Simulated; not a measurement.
Method: DFT PBE, scalar-relativistic, plane waves, PAW. All cells share a 420 eV cutoff and Γ-centred k meshes spaced at most 0.3 Å⁻¹ (0.19 for metals, 2π included).

These are static lattice energies at zero pressure. The comparison covers the computed candidates alone. The k mesh leaves about 4 meV/atom of noise in metals. Spin–orbit coupling is left out. No run with spin kept a moment.

Question: Which is lower for IrO₂, the cubic Laves (C15) or the rutile structure, and by how much?

Answer: The rutile structure, by 2624 meV/atom. It takes 10.9 Å³/atom against 10.0.

Question: Which is lower for IrO₂, the pyrite or the rutile structure, and by how much?

Answer: The rutile structure, by 101 meV/atom. It takes 10.9 Å³/atom against 9.9.

Question: Which is lower for IrO₂, the cubic Laves (C15) or the pyrite structure, and by how much?

Answer: The pyrite structure, by 2523 meV/atom. It takes 9.9 Å³/atom against 10.0.

Cost: 8 of the runs behind this took 7.8 s to 3.3 min of wall time each (median 51 s), on 1 to 4 threads of various Arm Neoverse and Intel Xeon processors (where recorded). Some hosts were shared, and the program was a development build.
